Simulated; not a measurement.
InTe: energy less free atoms and pressure as volume per atom varies

Periodic Kohn-Sham DFT of a crystal at fixed atoms; pressure and stress are positive in compression; the energy is the free energy less that of spherical unpolarised free atoms; site moments are those in the method's own spheres, positive along +z. The results are calculated, by an electronic-structure code.

Cell of the first row (space group Pm-3m, No. 221):
```
InTe
1.0
      3.5369     0.0000     0.0000
      0.0000     3.5369     0.0000
      0.0000     0.0000     3.5369
In Te
1 1
Direct
  0.00000 0.00000 0.00000
  0.50000 0.50000 0.50000
```

Settings of every row: method all-electron LAPW; functional PBE; relativity scalar; k mesh 10x10x10; filling fermi-dirac; smearing width 0.03 eV; basis error target 0.5 meV/atom; nucleus gaussian.

Atom start moment: 0 on all atoms.

Limits: all rows lie far from zero pressure; no spin-orbit coupling on heavy atoms.

| row | volume per atom (Å³) | energy less free atoms (eV/atom) | pressure (GPa) |
| --- | --- | --- | --- |
| 1 | 22.123 | -2.5665 | 20.694 |
| 2 | 23.052 | ? | ? |
| 3 | 23.523 | -2.717 | 14.075 |
| 4 | 23.993 | -2.7554 | 12.159 |
| 5 | 24.934 | -2.8168 | 8.873 |

Question: what energy less free atoms and pressure should row 2 give?

Worked fit of energy less free atoms. Take u = (V_r/V)^(2/3) − 1 with V_r = 23.758 Å³ an atom, which is twice the finite (Eulerian) strain; such expansions in the strain, on which the Birch-Murnaghan equation of state is built, carry the rest volume and the bulk modulus. The shown rows have u = 0.04868, 0.00665, -0.00654, -0.0317. Least squares give energy less free atoms = −2.73689 + 2.9072 × u + 12.182 × u² eV/atom; a straight line predicts inner rows, each left out in turn, worse (root mean square 0.012 against 3.8e-05 eV/atom). All shown rows lie on it to the printed digit. The withheld row has u = 0.02031, so the fit gives −2.73689 + 2.9072 × (0.02031) + 12.182 × (0.02031)² = -2.6728 eV/atom.

The calculation gave -2.6727 eV/atom. The fit lies 0.0001 eV/atom (0.04 % of the column's range) below it, one unit of the last digit.

Worked fit of pressure. Take u = (V_r/V)^(2/3) − 1 with V_r = 23.758 Å³ an atom, which is twice the finite (Eulerian) strain; such expansions in the strain, on which the Birch-Murnaghan equation of state is built, carry the rest volume and the bulk modulus. The shown rows have u = 0.04868, 0.00665, -0.00654, -0.0317. Least squares give pressure = 13.0983 + 142.367 × u + 281.56 × u² GPa; a straight line predicts inner rows, each left out in turn, worse (root mean square 0.29 against 0.04 GPa). The rows lie off it by -0.002, 0.018, -0.020, 0.005 (root mean square 0.014 GPa). The withheld row has u = 0.02031, so the fit gives 13.0983 + 142.367 × (0.02031) + 281.56 × (0.02031)² = 16.106 GPa.

The calculation gave 16.094 GPa. The fit lies 0.012 GPa (0.1 % of the column's range) above it; its largest miss of a shown row is 0.020 GPa.

Timing: 5 timed runs behind this (inputs of 2 atoms) needed 12 to 20 s of wall time each (median 13 s), on one thread (processor not recorded). The program was a development build.
